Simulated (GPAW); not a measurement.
# MnO (Fm-3m) in GPAW: reference runs

Aim: a first look at MnO with PBEsol, on the cell as given.

Everything below comes from runs of GPAW 26.7.0. Logs are shortened: lines on timing, memory, paths and dates and some standing lists are left out, and cuts for length are marked. The log counts tension as positive stress, the text compression.

## 1. The crystal as given

It takes space group Fm-3m (No. 225, cubic). The conventional cell has a = 4.448 Å, b = 4.448 Å, c = 4.448 Å, α = 90.00°, β = 90.00°, γ = 90.00°. Around Mn (site symmetry m-3m) lie 6 O at 2.22 Å. O (site symmetry m-3m) is surrounded by 6 Mn at 2.22 Å.

The cell is a database's computed one.

## 2. Single point, PBEsol, collinear spin, ferromagnetic start

Contents of run.py:

```python
from ase import Atoms
from ase.dft.bandgap import bandgap
from ase.io import write
from ase.units import Bohr, GPa
from gpaw import GPAW, PW, setup_paths
from gpaw.elf import elf_from_dft_calculation

setup_paths.insert(0, '.')

atoms = Atoms(['Mn', 'O'],
              cell=[[0.0, 2.2239077028, 2.2239077028],
                    [2.2239077028, 0.0, 2.2239077028],
                    [2.2239077028, 2.2239077028, 0.0]],
              scaled_positions=[[0.0, 0.0, 0.0],
                                [0.5, 0.5, 0.5]],
              pbc=True)
atoms.set_initial_magnetic_moments([4.0, 0.0])

calc = GPAW(mode=PW(800),
            xc='PBEsol',
            kpts={'size': (10, 10, 10), 'gamma': True},
            occupations={'name': 'fermi-dirac', 'width': 0.05},
            nbands=21,
            convergence={'density': 1e-05, 'energy': 1e-05},
            maxiter=150,
            txt='gpaw.txt')
atoms.calc = calc
energy = atoms.get_potential_energy()
forces = atoms.get_forces()
stress = atoms.get_stress()
calc.write('gs.gpw')
write('result.traj', atoms)
print(f'Energy: {energy:.6f} eV')
print('Forces (eV/A):')
print(forces.round(4))
print('Stress (GPa):', (stress / GPa).round(3))
print('Moments:', calc.get_magnetic_moments().round(3))
print('Fermi level:', round(calc.get_fermi_level(), 4), 'eV')
print(f'Gap: {bandgap(calc)[0]:.4f} eV, direct: {bandgap(calc, direct=True)[0]:.4f} eV')

# fields on the real-space grid
write('density.cube', atoms, data=calc.get_pseudo_density() * Bohr**3)
write('potential.cube', atoms, data=calc.get_electrostatic_potential())
write('spin.cube', atoms, data=(calc.get_pseudo_density(spin=0) - calc.get_pseudo_density(spin=1)) * Bohr**3)
write('elf.cube', atoms, data=elf_from_dft_calculation(calc).data)
```

Potentials or basis: PAW data sets generated in the run's folder for this functional, pw.

Started as:

```console
> gpaw-setup -f PBEsol Mn O
> OMP_NUM_THREADS=1 python run.py
```

gpaw.txt:

```text
__  _  _
 | _ |_)|_||  |
 |__||  | ||/\| - 26.7.0

Input parameters:
  mode=PW(ecut=800.0),
  convergence={'density': 1e-05, 'energy': 1e-05},
  kpts=MonkhorstPack(size=(10, 10, 10), gamma=True),
  maxiter=150,
  nbands=21,
  occupations=Occupations(name='fermi-dirac', width=0.05),
  xc=XC(name='PBEsol')

Diagonalizing LCAO Hamiltonian
Converting LCAO to pw mode

              O

       Mn

Atoms  # Å, Bohr magnetons
|   | symbol |        x |        y |        z |    initial magnetic moments |
|---|--------|----------|----------|----------|-----------------------------|
| 0 |     Mn | 0.000000 | 0.000000 | 0.000000 | ( 0.0000,  0.0000,  4.0000) |
| 1 |      O | 2.223908 | 2.223908 | 2.223908 | ( 0.0000,  0.0000,  0.0000) |

Unit cell  # Å
| periodic |        x |        y |        z |  lengths |    angles |
|----------|----------|----------|----------|----------|-----------|
|      yes | 0.000000 | 2.223908 | 2.223908 | 3.145080 | 60.000000 |
|      yes | 2.223908 | 0.000000 | 2.223908 | 3.145080 | 60.000000 |
|      yes | 2.223908 | 2.223908 | 0.000000 | 3.145080 | 60.000000 |

Number of symmetries: 48
Symmetry operations  # r_c * U_cc + t_c -> r_c
|    | kind |            matrix            |
|----|------|------------------------------|
|  0 |  σ   |  1, 0, 0,  1, 0,-1,  1,-1, 0 |
|  1 |  C2  |  1, 0, 0,  1,-1, 0,  1, 0,-1 |
|  2 |  E   |  1, 0, 0,  0, 1, 0,  0, 0, 1 |
|  3 |  σ   |  1, 0, 0,  0, 0, 1,  0, 1, 0 |
|  4 |  C4  |  1, 0,-1,  1, 0, 0,  1,-1, 0 |
|  5 |  S6  |  1, 0,-1,  1,-1, 0,  1, 0, 0 |
|  6 |  σ   |  1, 0,-1,  0, 1,-1,  0, 0,-1 |
|  7 |  C3  |  1, 0,-1,  0, 0,-1,  0, 1,-1 |
|  8 |  S6  |  1,-1, 0,  1, 0, 0,  1, 0,-1 |
|  9 |  C4  |  1,-1, 0,  1, 0,-1,  1, 0, 0 |
| 10 |  C3  |  1,-1, 0,  0,-1, 1,  0,-1, 0 |
| 11 |  σ   |  1,-1, 0,  0,-1, 0,  0,-1, 1 |
| 12 |  σ   |  0, 1, 0,  1, 0, 0,  0, 0, 1 |
| 13 |  C4  |  0, 1, 0,  0, 1,-1, -1, 1, 0 |
| 14 |  C3  |  0, 1, 0,  0, 0, 1,  1, 0, 0 |
| 15 |  S6  |  0, 1, 0, -1, 1, 0,  0, 1,-1 |
| 16 |  C2  |  0, 1,-1,  1, 0,-1,  0, 0,-1 |
| 17 |  σ   |  0, 1,-1,  0, 1, 0, -1, 1, 0 |
| 18 |  S4  |  0, 1,-1,  0, 0,-1,  1, 0,-1 |
| 19 |  C4  |  0, 1,-1, -1, 1, 0,  0, 1, 0 |
| 20 |  C3  |  0, 0, 1,  1, 0, 0,  0, 1, 0 |
| 21 |  σ   |  0, 0, 1,  0, 1, 0,  1, 0, 0 |
| 22 |  S6  |  0, 0, 1,  0,-1, 1, -1, 0, 1 |
| 23 |  C4  |  0, 0, 1, -1, 0, 1,  0,-1, 1 |
| 24 |  S4  |  0, 0,-1,  1, 0,-1,  0, 1,-1 |
| 25 |  C3  |  0, 0,-1,  0, 1,-1,  1, 0,-1 |
| 26 |  C2  |  0, 0,-1,  0,-1, 0, -1, 0, 0 |
| 27 |  S6  |  0, 0,-1, -1, 0, 0,  0,-1, 0 |
| 28 |  S4  |  0,-1, 1,  1,-1, 0,  0,-1, 0 |
| 29 |  C4  |  0,-1, 1,  0, 0, 1, -1, 0, 1 |
| 30 |  C2  |  0,-1, 1,  0,-1, 0,  1,-1, 0 |
| 31 |  σ   |  0,-1, 1, -1, 0, 1,  0, 0, 1 |
| 32 |  C3  |  0,-1, 0,  1,-1, 0,  0,-1, 1 |
| 33 |  S6  |  0,-1, 0,  0, 0,-1, -1, 0, 0 |
| 34 |  S4  |  0,-1, 0,  0,-1, 1,  1,-1, 0 |
| 35 |  C2  |  0,-1, 0, -1, 0, 0,  0, 0,-1 |
| 36 |  C2  | -1, 1, 0,  0, 1, 0,  0, 1,-1 |
| 37 |  S6  | -1, 1, 0,  0, 1,-1,  0, 1, 0 |
| 38 |  S4  | -1, 1, 0, -1, 0, 1, -1, 0, 0 |
| 39 |  C3  | -1, 1, 0, -1, 0, 0, -1, 0, 1 |
| 40 |  S6  | -1, 0, 1,  0, 0, 1,  0,-1, 1 |
| 41 |  C2  | -1, 0, 1,  0,-1, 1,  0, 0, 1 |
| 42 |  C3  | -1, 0, 1, -1, 1, 0, -1, 0, 0 |
| 43 |  S4  | -1, 0, 1, -1, 0, 0, -1, 1, 0 |
| 44 |  C2  | -1, 0, 0,  0, 0,-1,  0,-1, 0 |
| 45 |  i   | -1, 0, 0,  0,-1, 0,  0, 0,-1 |
| 46 |  σ   | -1, 0, 0, -1, 1, 0, -1, 0, 1 |
| 47 |  C2  | -1, 0, 0, -1, 0, 1, -1, 1, 0 |

BZ-sampling:
  Number of BZ points: 1000
  Number of IBZ points: 47

  Monkhorst-Pack size: [10, 10, 10]
  Monkhorst-Pack shift: [0.05, 0.05, 0.05]

K-points  # in reciprocal-cell coordinates
|     |                                coordinates |     weight |
|-----|--------------------------------------------|------------|
|   0 | (  0.00000000,   0.00000000,   0.00000000) | 0.00100000 |
|   1 | (  0.10000000,   0.10000000,   0.00000000) | 0.00600000 |
|   2 | (  0.10000000,   0.10000000,   0.10000000) | 0.00800000 |
|   3 | (  0.20000000,   0.10000000,   0.10000000) | 0.01200000 |
|   4 | (  0.20000000,   0.20000000,   0.00000000) | 0.00600000 |
|   5 | (  0.20000000,   0.20000000,   0.10000000) | 0.02400000 |
|   6 | (  0.20000000,   0.20000000,   0.20000000) | 0.00800000 |
|   7 | (  0.30000000,   0.20000000,   0.10000000) | 0.02400000 |
|   8 | (  0.30000000,   0.20000000,   0.20000000) | 0.02400000 |
|   9 | (  0.30000000,   0.30000000,   0.00000000) | 0.00600000 |
| ... |                                            |            |
|  46 | (  0.50000000,   0.50000000,   0.50000000) | 0.00400000 |

Plane wave coefficients: 1158
Cutoff: 800.0 eV

Spin-components: 2 (collinear spins)
Bands:           21
Projectors:      11
Spin-degeneracy: 1
Datatype:        complex128

Parallelization:
  kpt:    1
  domain: 1
  band:   1

Density:
  Valence electrons: 21.0
  Components: 2
  Grid points: [21 21 21]
  Charge: 0.0  # |e|

Potential:
  Grid points: [21 21 21]

species:
  Mn:
    name:    Manganese
    Z:       25.0
    valence: 15
    core:    10
    charge:  0.0  # [|e|]
    compensation charges:
      type: gauss
      rc: 0.38  # [Å]
      lmax: 2
    cutoffs:
      filter: 2.14  # [Å]
      core: 0.86  # [Å]
    projectors
    | kind |    occ | energy [eV] | rcut [Å] |
    |------|--------|-------------|----------|
    |   3s |  2.000 |     -85.624 |    1.275 |
    |   4s |  2.000 |      -5.124 |    1.275 |
    |   3p |  6.000 |     -54.486 |    1.281 |
    |   4p |  0.000 |      -1.348 |    1.281 |
    |   3d |  5.000 |      -6.794 |    1.138 |
    |    d |        |      20.417 |    1.138 |

    Using partial waves for Mn as LCAO basis

  O:
    name:    Oxygen
    Z:       8.0
    valence: 6
    core:    2
    charge:  0.0  # [|e|]
    compensation charges:
      type: gauss
      rc: 0.21  # [Å]
      lmax: 2
    cutoffs:
      filter: 1.17  # [Å]
      core: 0.83  # [Å]
    projectors
    | kind |    occ | energy [eV] | rcut [Å] |
    |------|--------|-------------|----------|
    |   2s |  2.000 |     -23.808 |    0.688 |
    |   2p |  4.000 |      -8.972 |    0.598 |
    |    s |        |       3.404 |    0.688 |
    |    p |        |      18.239 |    0.598 |
    |    d |        |       0.000 |    0.619 |

    Using partial waves for O as LCAO basis

Reference energy: -33517.279615  # eV

eigensolver:
  PPCG
  Converge bands: occupied
  niter=2

density mixing:
  MSR1-Mixer
  Pratt-step length: 0.05
  Maximum mixing coefficient: 0.75
  Old densities: 10
  SVD Regularization: 0.005
  Good broyden scale: 1.0
  Trust region scale: 1.0
  Backstep threshold: 4.0
  History deletion threshold: 6.0
  Fourier metric: weight=20.0, sigma=0.015

occupation numbers:
  Fermi-Dirac:
    width: 0.0500  # eV

poisson solver:
  ecut: 6400.0  # eV

xc functional:
  name: PBEsol with 2 nearest neighbor stencil

convergence criteria:
- Maximum integral of absolute [dens]ity change: 1e-05 electrons / valence electron
- Maximum [total energy] change in last 3 cyles: 1e-05 eV / valence electron
- Maximum integral of absolute [eigenst]ate change: 4e-08 eV^2 / valence electron
maximum number of iterations: 150

SCF iterations
|iter     | |      energy | eigst |  dens |  magmom |
|---------|-|-------------|-------|-------|---------|
|iter:   1| |  -18.572707 | +0.15 |       |  +4.0031|
|iter:   2| |  -18.361445 | -2.05 | -0.94 |  +4.0409|
|iter:   3| |  -17.940916 | -2.17 | -0.99 |  +4.3443|
|iter:   4| |  -17.961535 | -3.73 | -1.51 |  +4.4729|
|iter:   5| |  -17.970773 | -3.23 | -1.80 |  +4.6090|
|iter:   6| |  -17.971719 | -4.65 | -2.29 |  +4.6630|
|iter:   7| |  -17.972054 | -4.19 | -2.58 |  +4.7117|
|iter:   8| |  -17.972072 | -6.88 | -3.38 |  +4.7160|
|iter:   9| |  -17.972073c| -7.55c| -3.90 |  +4.7163|
|iter:  10| |  -17.972073c| -8.71c| -5.19c|  +4.7163|

Converged in 10 steps
Energy contributions relative to reference atoms: (reference = -33517.279615)

Energy contributions:
  Kinetic:          19.778242
  Coulomb:         -17.321973
  Zero:              0.314238
  External:          0.000000
  Xc:              -20.737284
  Entropy:          -0.010592
  Spinorbit:         0.000000
  ----------------------------
  Free energy:     -17.977369
  Extrapolated:    -17.972073

dipole moment: (-9.773870, -9.773870, -9.773870)  # |e|*Ang

Total magnetic moment: (0.000000, 0.000000, 4.716341)

Local magnetic moments
|        x |        y |        z |
|----------|----------|----------|
| 0.000000 | 0.000000 | 4.188807 |  # Mn   0
| 0.000000 | 0.000000 | 0.161504 |  # O    1

Fermi level: 8.076
Eigenvalues  # (at kpt = [0.000, 0.000, 0.000])
| band index |      eig [eV] | occ [0-1] |      eig [eV] | occ [0-1] |
|------------|---------------|-----------|---------------|-----------|
|          0 |       -73.170 |     1.000 |       -68.505 |     1.000 |
|        ... |               |           |               |           |
|          3 |       -42.079 |     1.000 |       -37.504 |     1.000 |
|          4 |       -12.217 |     1.000 |       -11.749 |     1.000 |
|          5 |         4.182 |     1.000 |         4.596 |     1.000 |
|          6 |         4.182 |     1.000 |         4.596 |     1.000 |
|          7 |         4.182 |     1.000 |         4.596 |     1.000 |
|          8 |         4.862 |     1.000 |         8.670 |     0.000 |
[... 8 lines left out ...]
|         17 |        24.121 |     0.000 |        25.737 |     0.000 |
|         18 |        27.478 |     0.000 |        29.773 |     0.000 |
|        ... |               |           |               |           |
|         20 |        27.478 |     0.000 |        29.773 |     0.000 |

No gap
No difference between direct/indirect transitions

Forces  # eV/Ang
|        x |        y |        z |
|----------|----------|----------|
| -0.00000 |  0.00000 | -0.00000 |  # Mn   0
| -0.00000 | -0.00000 | -0.00000 |  # O    1

Stress tensor  # eV/Ang^3
|        x |        y |        z |
|----------|----------|----------|
| 0.036932 | 0.000000 | 0.000000 |
| 0.000000 | 0.036932 | 0.000000 |
| 0.000000 | 0.000000 | 0.036932 |

# Writing to gs.gpw (mode='')
```

It took 59 s on 1 thread of Arm Neoverse V1, shared host; peak memory 0.19 GiB.

Results:

```yaml
Free_energy: -17.9774 eV
Pressure: -5.9 GPa
Band_gap_on_the_k_mesh: none (metal or under the smearing width)
Net_moment: 4.72 μB per cell
Site_moments: Mn +4.19; O +0.16 μB
```

Caveat: a cell with one magnetic atom can't hold antiferromagnetic order, which such compounds often take; semilocal functionals often make such compounds metallic where correlation or magnetic order opens a gap, which also shifts bond lengths. With open d or f shells a metallic result of PBEsol can be an artefact of self-interaction; +U or a hybrid may open a gap.

## 3. Equation of state, PBEsol, collinear spin, ferromagnetic start

Contents of run.py:

```python
from ase import Atoms
from ase.eos import EquationOfState
from ase.io import Trajectory
from ase.units import GPa
from gpaw import GPAW, PW, setup_paths

setup_paths.insert(0, '.')

atoms = Atoms(['Mn', 'O'],
              cell=[[0.0, 2.2239077028, 2.2239077028],
                    [2.2239077028, 0.0, 2.2239077028],
                    [2.2239077028, 2.2239077028, 0.0]],
              scaled_positions=[[0.0, 0.0, 0.0],
                                [0.5, 0.5, 0.5]],
              pbc=True)
atoms.set_initial_magnetic_moments([4.0, 0.0])

traj = Trajectory('eos.traj', 'w')
volumes, energies = [], []
for x in [0.94, 0.96, 0.98, 1.0, 1.02, 1.04, 1.06]:
    a = atoms.copy()
    a.set_cell(atoms.cell * x**(1 / 3), scale_atoms=True)
    calc = GPAW(mode=PW(800),
                xc='PBEsol',
                kpts={'size': (10, 10, 10), 'gamma': True},
                occupations={'name': 'fermi-dirac', 'width': 0.05},
                nbands=21,
                convergence={'density': 1e-05, 'energy': 1e-05},
                maxiter=150,
                txt=f'eos-{x:.2f}.txt')
    a.calc = calc
    energies.append(a.get_potential_energy(force_consistent=True))
    volumes.append(a.get_volume())
    p = -a.get_stress()[:3].mean() / GPa
    calc.write(f'eos-{x:.2f}.gpw')
    traj.write(a)
    print(f'{x:.2f} {volumes[-1]:10.4f} A^3 {energies[-1]:14.6f} eV {p:9.3f} GPa', flush=True)

v0, e0, B = EquationOfState(volumes, energies, eos='birchmurnaghan').fit()
print(f'V0 = {v0:.4f} A^3, E0 = {e0:.6f} eV, B0 = {B / GPa:.2f} GPa')
```

Potentials or basis: PAW data sets generated in the run's folder for this functional, pw.

Started as:

```console
> gpaw-setup -f PBEsol Mn O
> OMP_NUM_THREADS=1 python run.py
```

Run time: 6.6 min. Hardware: 1 thread of Arm Neoverse V1, shared host; peak memory 0.36 GiB.

Results (log left out):

```
Equilibrium volume : 10.23 Å³/atom (rough: see the caveat)
Bulk modulus       : 68 GPa (rough)
```

Energy against volume, from the lowest point:
| volume (Å³/atom) | energy (meV/atom) |
| --- | --- |
| 10.339 | 0.00 |
| 10.559 | 1.86 |
| 10.779 | 6.55 |
| 10.999 | 13.60 |
| 11.219 | 22.60 |
| 11.439 | 34.35 |
| 11.659 | 48.95 |

Caveat: the fit is doubtful: noisy points or a state that changes with volume; the minimum lies near or beyond the end of the volumes run.
